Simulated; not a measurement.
A run of the program is set up as follows.

File input:

```
crystal:
  lattice:
    - [3.184, 0.0, 0.0]
    - [0.0, 3.184, 0.0]
    - [0.0, 0.0, 3.184]
  atoms:
    - { symbol: Ru, position: [0.5, 0.5, 0.5] }
    - { symbol: Nb, position: [0.0, 0.0, 0.0] }
hamiltonian:
  xc: { exchange: pbe, correlation: pbe, exx: { coeff: 0.25, omega: 0.3 } }
  pseudopotentials: { kind: paw }
kpoints:
  mp_grid: { grid: [4, 4, 4] }
scf:
  occupations: { method: fermi_dirac, width: 0.05 }
output:
  forces: true
  stress: true
  eigenvalues: true
  write_density: true
  write_potential: true
  elf: true
  volumetric_format: npy
relax:
  f_tol: 0.01
  max_steps: 40
  cell: { stress_tol: 0.05 }
```

Task: What does it give for the space group after relaxing (to 0.05 Å)?

Result: Pm-3m (No. 221).

Task: What does it give for the relaxed volume?

Result: 15.54 Å³/atom.

Final structure:
```
Ru Nb
1.0
     3.14419    0.00000    0.00000
     0.00000    3.14419    0.00000
     0.00000    0.00000    3.14419
Ru Nb
1 1
Direct
  0.50000 0.50000 0.50000
  0.00000 0.00000 0.00000
```

Caveat: the k mesh is coarse (spacing up to 0.49 Å⁻¹), so the values aren't converged, least of all with exact exchange; the PAW data sets come from PBE, with cores solved anew for the run's functional, which leaves a small shift of forces and pressure.

Timing: a run of the HSE03 cell relaxation behind this (2 atoms in its input) took 31 s on 2 threads of Arm Neoverse V2, with a peak memory of 0.64 GiB. Launch command: `dft run input.yaml --threads 2 --pin off --max-ram 5632MiB --backend cpu --events-out ev --progress --plain --runs-dir out`. The host was shared with other jobs. The program was a development build.
